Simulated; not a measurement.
**CrN: a sweep of one setting**

```yaml
crystal:
  lattice:
    - [0.00000, 2.07200, 2.07200]
    - [2.07200, 0.00000, 2.07200]
    - [2.07200, 2.07200, 0.00000]
  atoms:
    - { symbol: Cr, position: [0.00000, 0.00000, 0.00000] }
    - { symbol: N, position: [0.50000, 0.50000, 0.50000] }
```

Atoms are numbered in the order listed.

The cell is COD entry 1010974, as deposited and not checked against the literature; nothing was relaxed.

Other magnetic orders may lie lower; this is the state that the run reached.

Method: DFT, PBE, all-electron LAPW, scalar-relativistic.

Numerical set-up: a Γ-centred 14×14×14 k mesh, Fermi–Dirac smearing of 0.05 eV, basis error target 0.5 meV/atom, spin-polarised from start moments Cr1 3 μB. One setting is then changed at a time.

| k mesh | free energy less the base's (meV/atom) | P (GPa) | moment (μB) | cutoff chosen (eV) |
| --- | --- | --- | --- | --- |
| 14×14×14 (base) | 0.0 | 0.17 | 2.456 | 390 |
| 4×4×4 | -18.1 | ? | 2.716 | 390 |
| 7×7×7 | -5.1 | -0.84 | ? | 390 |
| 10×10×10 | 1.2 | 0.70 | 2.475 | 390 |
| 20×20×20 | -0.6 | 0.66 | 2.482 | 390 |

(1) Fill in "moment (μB)" for the row "7×7×7".

(2) Fill in "P (GPa)" for the row "4×4×4".

## Answers

(1) 2.404.

(2) 4.49.

Time and hardware: 5 timed runs behind this (inputs of 2 atoms) took 10 s to 1.8 min of wall time each (median 20 s), on one thread (processor not recorded). The program was a development build.
